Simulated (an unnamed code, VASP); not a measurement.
# SiC: VASP beside the unnamed code

Wanted: the spread between two codes on one cell, functional and k mesh. The cell is taken from a series of runs on this material, whose earlier steps may have relaxed, scaled, displaced or heated it; both programs get it as it stands.

Main program and level: unnamed code; plane waves, with VASP 6.6.1 beside it; PBEsol.

### 1. Starting point

It takes space group P6_3mc (No. 186, hexagonal). The conventional cell has a = 3.079 Å, b = 3.079 Å, c = 20.146 Å, α = 90.00°, β = 90.00°, γ = 120.00°. Si has 4 C at 1.88 to 1.89 Å nearest. Nearest to Si lie 4 C at 1.88 to 1.89 Å. C has 4 Si at 1.88 to 1.89 Å nearest. Nearest to C lie 4 Si at 1.88 to 1.89 Å. Farther neighbours are not listed.

### 2. VASP: relaxation of cell and atoms, PBEsol

The relaxed volume is the usual yardstick between codes: in a stiff, nearly cubic crystal its relative difference is about their pressure difference at one cell divided by the bulk modulus.

Lines of VASP's logs that name or quote its potential files are left out.

INCAR

```
SYSTEM = SiC
PREC = Accurate
ENCUT = 600
EDIFF = 1E-07
NELM = 120
ISMEAR = 0
SIGMA = 0.02
LREAL = .FALSE.
ALGO = Normal
GGA = PS
NBANDS = 48
LORBIT = 11
LWAVE = .FALSE.
LCHARG = .FALSE.
ISIF = 3
IBRION = 2
NSW = 80
EDIFFG = -0.005
LASPH = .TRUE.
GGA_COMPAT = .FALSE.
NELMIN = 4
EFERMI = MIDGAP
KPAR = 4
```

POSCAR

```
SiC
1.0
    3.0790000000      0.0000000000      0.0000000000
   -1.5395000000      2.6664920000      0.0000000000
    0.0000000000      0.0000000000     20.1460000000
Si C
8 8
Direct
    0.3333331459      0.6666666668      0.2500000000
    0.6666664793      0.3333333334      0.7500000000
    0.3333331459      0.6666666668      0.6250000000
    0.6666664793      0.3333333334      0.1250000000
    0.9999998126      0.0000000001      0.0000000000
    0.9999998126      0.0000000001      0.5000000000
    0.3333331459      0.6666666668      0.8750000000
    0.6666664793      0.3333333334      0.3750000000
    0.3333331459      0.6666666668      0.9690000000
    0.6666664793      0.3333333334      0.4690000000
    0.9999998126      0.0000000001      0.0940000000
    0.9999998126      0.0000000001      0.5940000000
    0.3333331459      0.6666666668      0.3440000000
    0.6666664793      0.3333333334      0.8440000000
    0.3333331459      0.6666666668      0.7190000000
    0.6666664793      0.3333333334      0.2190000000
```

KPOINTS

```
Automatic mesh
0
Gamma
9 9 2
0 0 0
```

Potentials, in the order of the species: Si and C (PBE family, release 64).

Launch:

```
$ mpirun -np 4 vasp_std
```

Numbers of over 12 decimals in the logs are rounded to 6 here.

What it wrote:

```text
[banner, memory and clock lines left out]
running    4 mpi-ranks, on    1 nodes
 distrk:  each k-point on    1 cores,    4 groups
 distr:  one band on    1 cores,    1 groups

 POSCAR found type information on POSCAR SiC
 POSCAR found :  2 types and      16 ions
|                                                                             |
|               ----> ADVICE to this user running VASP <----                  |
|                                                                             |
|     You enforced a specific xc type in the INCAR file but a different       |
|     [... a line on the potential file left out ...]
|     I HOPE YOU KNOW WHAT YOU ARE DOING!                                     |
|                                                                             |

 LDA part: xc-table for (Slater+PW92), standard interpolation
 POSCAR, INCAR and KPOINTS ok, starting setup
 FFT: planning ... GRIDC
 FFT: planning ... GRID_SOFT
 FFT: planning ... GRID
 WAVECAR not read
 entering main loop
       N       E                     dE             d eps       ncg     rms          rms(c)
DAV:   1     0.181508737640E+03    0.18151E+03   -0.31544E+04  2304   0.134E+03
DAV:   2    -0.122967450799E+03   -0.30448E+03   -0.28522E+03  2944   0.225E+02
DAV:   3    -0.141418654309E+03   -0.18451E+02   -0.18304E+02  2960   0.511E+01
DAV:   4    -0.141722787477E+03   -0.30413E+00   -0.30330E+00  2920   0.740E+00
DAV:   5    -0.141729438818E+03   -0.66513E-02   -0.66466E-02  2920   0.105E+00    0.247E+01
DAV:   6    -0.127919213614E+03    0.13810E+02   -0.39414E+01  2880   0.200E+01    0.112E+01
DAV:   7    -0.127455232587E+03    0.46398E+00   -0.42162E+00  3016   0.673E+00    0.453E+00
DAV:   8    -0.127355453997E+03    0.99779E-01   -0.30390E-01  2784   0.186E+00    0.140E+00
DAV:   9    -0.127340897824E+03    0.14556E-01   -0.38002E-02  2832   0.740E-01    0.190E-01
DAV:  10    -0.127341328050E+03   -0.43023E-03   -0.21827E-03  2776   0.183E-01    0.998E-02
DAV:  11    -0.127341366520E+03   -0.38470E-04   -0.15079E-04  2888   0.604E-02    0.170E-02
DAV:  12    -0.127341364410E+03    0.21103E-05   -0.11360E-05  2904   0.135E-02    0.902E-03
DAV:  13    -0.127341365405E+03   -0.99520E-06   -0.24205E-06  2888   0.570E-03    0.340E-03
DAV:  14    -0.127341365443E+03   -0.37699E-07   -0.22243E-07  2320   0.237E-03
   1 F= -.12734137E+03 E0= -.12734137E+03  d E =-.127341E+03
[...]
2 F= -.12734109E+03 E0= -.12734109E+03  d E =0.275745E-03
[...]
3 F= -.12734315E+03 E0= -.12734315E+03  d E =-.178034E-02
[...]
4 F= -.12734335E+03 E0= -.12734335E+03  d E =-.200569E-03
[...]
5 F= -.12734335E+03 E0= -.12734335E+03  d E =-.200548E-03
[...]
6 F= -.12734339E+03 E0= -.12734339E+03  d E =-.400253E-04
[...]
7 F= -.12734339E+03 E0= -.12734339E+03  d E =-.419017E-04
 curvature:  -0.65 expect dE=-0.475E-05 dE for cont linesearch -0.132E-07
 trial: gam= 0.08525 g(F)=  0.390E-05 g(S)=  0.342E-05 ort = 0.132E-05 (trialstep = 0.936E+00)
 search vector abs. value=  0.817E-05
 bond charge predicted
       N       E                     dE             d eps       ncg     rms          rms(c)
DAV:   1    -0.127343391129E+03   -0.29308E-05   -0.14063E-04  2496   0.552E-02    0.743E-03
DAV:   2    -0.127343390175E+03    0.95413E-06   -0.59645E-06  3032   0.108E-02    0.474E-03
DAV:   3    -0.127343389560E+03    0.61536E-06   -0.82739E-07  2920   0.395E-03    0.136E-03
DAV:   4    -0.127343389427E+03    0.13256E-06   -0.86291E-08  1848   0.151E-03    0.668E-04
DAV:   5    -0.127343389343E+03    0.83948E-07   -0.29927E-08  1752   0.108E-03
   8 F= -.12734339E+03 E0= -.12734339E+03  d E =-.111377E-05
 trial-energy change:   -0.000001  1 .order   -0.000001   -0.000007    0.000004
 step:   0.5937(harm=  0.5937)  dis= 0.00006  next Energy=  -127.343390 (dE=-0.221E-05)
 reached required accuracy - stopping structural energy minimisation
```

From OUTCAR (step 2):

```text
ion  position               nearest neighbor table
   1  0.333  0.667  0.250-  16 1.88  16 1.88  16 1.88  13 1.89   4 3.08   8 3.08   8 3.08   4 3.08
                             8 3.08   4 3.08
   2  0.667  0.333  0.750-  15 1.88  15 1.88  15 1.88  14 1.89   7 3.08   3 3.08   3 3.08   7 3.08
                             7 3.08   3 3.08
   3  0.333  0.667  0.625-  12 1.88  12 1.88  12 1.88  15 1.89   2 3.08   6 3.08   6 3.08   2 3.08
                             6 3.08   2 3.08
   4  0.667  0.333  0.125-  11 1.88  11 1.88  11 1.88  16 1.89   1 3.08   5 3.08   1 3.08   5 3.08
                             5 3.08   1 3.08
   5  1.000  0.000  0.000-   9 1.88   9 1.88   9 1.88  11 1.89   7 3.08   4 3.08   4 3.08   7 3.08
                             4 3.08   7 3.08
   6  1.000  0.000  0.500-  10 1.88  10 1.88  10 1.88  12 1.89   3 3.08   8 3.08   3 3.08   8 3.08
                             8 3.08   3 3.08
   7  0.333  0.667  0.875-  14 1.88  14 1.88  14 1.88   9 1.89   2 3.08   5 3.08   2 3.08   5 3.08
                             5 3.08   2 3.08
   8  0.667  0.333  0.375-  13 1.88  13 1.88  13 1.88  10 1.89   1 3.08   6 3.08   1 3.08   6 3.08
                             6 3.08   1 3.08
   9  0.333  0.667  0.969-   5 1.88   5 1.88   5 1.88   7 1.89
  10  0.667  0.333  0.469-   6 1.88   6 1.88   6 1.88   8 1.89
  11  1.000  0.000  0.094-   4 1.88   4 1.88   4 1.88   5 1.89
  12  1.000  0.000  0.594-   3 1.88   3 1.88   3 1.88   6 1.89
  13  0.333  0.667  0.344-   8 1.88   8 1.88   8 1.88   1 1.89
  14  0.667  0.333  0.844-   7 1.88   7 1.88   7 1.88   2 1.89
  15  0.333  0.667  0.719-   2 1.88   2 1.88   2 1.88   3 1.89
  16  0.667  0.333  0.219-   1 1.88   1 1.88   1 1.88   4 1.89

  LATTYP: Found a hexagonal cell.
 ALAT       =     3.0790000000
 C/A-ratio  =     6.5430334524

 Subroutine GETGRP returns: Found 12 space group operations
 (whereof  6 operations were pure point group operations)

The static configuration has the point symmetry C_3v.
 The point group associated with its full space group is C_6v.

 Found     24 irreducible k-points:

   k-points           NKPTS =     24   k-points in BZ     NKDIM =     24   number of bands    NBANDS=     48

   dimension x,y,z NGX =    28 NGY =   28 NGZ =  162
   dimension x,y,z NGXF=    56 NGYF=   56 NGZF=  324

   ENCUT  =  600.0 eV  44.10 Ry    6.64 a.u.   6.15  6.15 40.24*2*pi/ulx,y,z

   NELECT =      64.0000    total number of electrons

 k-points in reciprocal lattice and weights: Automatic mesh
   0.00000000  0.00000000  0.00000000       0.006
   0.11111111  0.00000000  0.00000000       0.037
   0.22222222  0.00000000  0.00000000       0.037
   0.33333333  0.00000000  0.00000000       0.037
   0.44444444  0.00000000  0.00000000       0.037
   0.11111111  0.11111111  0.00000000       0.037
   0.22222222  0.11111111  0.00000000       0.074
   0.33333333  0.11111111  0.00000000       0.074
   0.44444444  0.11111111  0.00000000       0.037
[...]
0.33333333  0.22222222  0.50000000       0.074
   0.33333333  0.33333333  0.50000000       0.012

 average (electrostatic) potential at core
       1 -80.1655       2 -80.1655       3 -80.1261       4 -80.1261       5 -80.0940
       6 -80.0940       7 -80.0893       8 -80.0893       9 -44.9348      10 -44.9348
      11 -44.9591      12 -44.9591      13 -44.9311      14 -44.9311      15 -45.0158
      16 -45.0158

 E-fermi :   8.9730

 k-point     1 :       0.0000    0.0000    0.0000
  band No.  band energies     occupation
    ...
     28       7.9128      2.00000
     29       7.9128      2.00000
     30       8.0626      2.00000
     31       8.0905      2.00000
     32       8.0905      2.00000
     33      13.2412      0.00000
     34      13.3030      0.00000
     35      13.6340      0.00000
     36      13.8936      0.00000
     37      14.1018      0.00000
    ...

 k-point     2 :       0.1111    0.0000    0.0000
  band No.  band energies     occupation
    ...
     28       7.4162      2.00000
     29       7.7173      2.00000
     30       7.7606      2.00000
     31       7.9329      2.00000
     32       8.0014      2.00000
     33      13.4117      0.00000
     34      13.5579      0.00000
     35      13.6697      0.00000
     36      14.0533      0.00000
     37      14.0798      0.00000
    ...

 k-point     3 :       0.2222    0.0000    0.0000
  band No.  band energies     occupation
    ...
     28       6.8988      2.00000
     29       7.3013      2.00000
     30       7.3336      2.00000
     31       7.5578      2.00000
     32       7.6708      2.00000
     33      11.9765      0.00000
     34      12.1593      0.00000
     35      12.3286      0.00000
     36      12.7670      0.00000
     37      13.2256      0.00000
    ...

  Total       -0.0136381     -0.0136381     -0.0123831      0.0000000      0.0000000      0.0000000
  in kB       -0.1319954     -0.1319953     -0.1198494      0.0000000      0.0000000      0.0000000
  external PRESSURE =      -0.1279467 kB  Pullay stress =       0.0000000 kB

  energy-cutoff  :      600.00
  volume of cell :      165.54
      direct lattice vectors                 reciprocal lattice vectors
     3.080426366  0.000000000 -0.000000000     0.324630386  0.187425456 -0.000000000
    -1.540213183  2.667727269  0.000000000     0.000000000  0.374850912  0.000000000
     0.000000000  0.000000000 20.144339738     0.000000000  0.000000000  0.049641736

 POSITION                                       TOTAL-FORCE (eV/Angst)
 -----------------------------------------------------------------------------------
     -0.00000      1.77848      5.03825         0.000000     -0.000000     -0.000773
      1.54021      0.88924     15.11042         0.000000      0.000000     -0.000773
     -0.00000      1.77848     12.59002         0.000000      0.000000      0.003293
      1.54021      0.88924      2.51785         0.000000     -0.000000      0.003293
      3.08043      0.00000      0.00186         0.000000      0.000000      0.000532
      3.08043      0.00000     10.07403         0.000000     -0.000000      0.000532
     -0.00000      1.77848     17.62993         0.000000      0.000000     -0.002043
      1.54021      0.88924      7.55776         0.000000     -0.000000     -0.002043
     -0.00000      1.77848     19.51816        -0.000000     -0.000000      0.000492
      1.54021      0.88924      9.44599         0.000000     -0.000000      0.000492
      3.08043      0.00000      1.89077        -0.000000     -0.000000     -0.001901
      3.08043      0.00000     11.96294        -0.000000     -0.000000     -0.001901
     -0.00000      1.77848      6.93197         0.000000     -0.000000      0.002335
      1.54021      0.88924     17.00414        -0.000000     -0.000000      0.002335
     -0.00000      1.77848     14.47851        -0.000000     -0.000000     -0.001935
      1.54021      0.88924      4.40634        -0.000000      0.000000     -0.001935
 -----------------------------------------------------------------------------------
    total drift:                                0.001410     -0.000025      0.000621

  FREE ENERGIE OF THE ION-ELECTRON SYSTEM (eV)
  ---------------------------------------------------
  free  energy   TOTEN  =      -127.3433893434 eV

  energy  without entropy=     -127.3433893434  energy(sigma->0) =     -127.34338934

 reached required accuracy - stopping structural energy minimisation

 total charge
# of ion       s       p       d       tot
------------------------------------------
    1        0.708   0.971   0.000   1.680
    2        0.708   0.971   0.000   1.680
    3        0.708   0.973   0.000   1.681
    4        0.708   0.973   0.000   1.681
    5        0.708   0.973   0.000   1.682
    6        0.708   0.973   0.000   1.682
    7        0.709   0.970   0.000   1.679
    8        0.709   0.970   0.000   1.679
    9        0.831   1.700   0.000   2.531
   10        0.831   1.700   0.000   2.531
   11        0.831   1.701   0.000   2.532
   12        0.831   1.701   0.000   2.532
   13        0.832   1.700   0.000   2.532
   14        0.832   1.700   0.000   2.532
   15        0.831   1.699   0.000   2.530
   16        0.831   1.699   0.000   2.530
--------------------------------------------------
tot         12.320  21.375   0.000  33.694

[... 3 further parts left out ...]
```

(Continued in part 2 of 2.)

[Lines on the potential files, build, host, timing and source positions are cut from VASP's logs without a mark.]

[Logs are printed without paths, hosts, clocks, repeated set-up lines and the standing remarks that a program may print on its own settings, such as how far it seeks lower states.]

[Hosts, paths, dates, database ids (printed as entryN), source tags and the programs' standing remarks are cut or masked in the printed files.]

[VASP runs that did not converge can be left out without a line of their own.]
